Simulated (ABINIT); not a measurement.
Set up this calculation in ABINIT 10.8.3 (patched build), as the native input.

```yaml
Task: equation of state
Functional: BLYP
Potentials_or_basis: JTH PAW PBE v2.0
Cutoff: 408 eV
k_mesh: 10 × 10 × 10
Occupations: fermi-dirac, width 0.05 eV
Spin: no spin polarisation
Fine-grid_cutoff: 816.342 eV
Exchange_and_correlation_inside_the_PAW_spheres: full angular mesh (pawxcdev 0, this build's default; the released program takes 1)
```

Crystal: BAs.

```xyz
2
Lattice="0.0000 2.3885 2.3885 2.3885 0.0000 2.3885 2.3885 2.3885 0.0000" Properties=species:S:1:pos:R:3 pbc="T T T"
As    3.5827    3.5827    3.5827
B     0.0000    0.0000    0.0000
```

The input as run:

run.abi

```
# Datasets: one volume each
ndtset 7
getwfk -1
scalecart1 3*0.9795861087
scalecart2 3*0.9864848297
scalecart3 3*0.9932883884
scalecart4 3*1.0000000000
scalecart5 3*1.0066227096
scalecart6 3*1.0131594038
scalecart7 3*1.0196128224

# Pseudopotentials
pp_dirpath "./"
pseudos "As.GGA_PBE-JTH.xml, B.GGA_PBE-JTH.xml"

# Structure
acell 3*1.0 Angstrom
rprim
     0.0000000000     2.3885000000     2.3885000000
     2.3885000000     0.0000000000     2.3885000000
     2.3885000000     2.3885000000     0.0000000000
ntypat 2
znucl 33 5
natom 2
typat 1 2
xred
     0.7500000000     0.7500000000     0.7500000000
     0.0000000000     0.0000000000     0.0000000000

# Plane-wave basis
ecut 408.170794 eV
pawecutdg 30.0

# k points
kptopt 1
ngkpt 10 10 10
nshiftk 1
shiftk 0.0 0.0 0.0

# Exchange and correlation
ixc -106131

# Bands and occupations
nband 13
occopt 3
tsmear 0.05 eV

# SCF cycle
nstep 100
tolvrs 1.0e-9

# Output
iomode 3
prtwf 1
prtden 0
prteig 0
prtebands 0
```

Potentials or basis: JTH PAW PBE v2.0.

Command:

```console
$ abinit run.abi > log 2>&1
```

Results of the run:

The equilibrium volume is 14.44 Å³/atom (rough: see the caveat). The bulk modulus is 117 GPa (rough).

Caveat: pressures at fixed basis lie under the slope of the energies; the minimum lies near or beyond the end of the volumes run; the PAW data sets were made with another functional, which shifts forces and pressure a little.

Wall time 63 s on 1 thread of Arm Neoverse V2, on a shared host, peak memory 0.13 GiB.
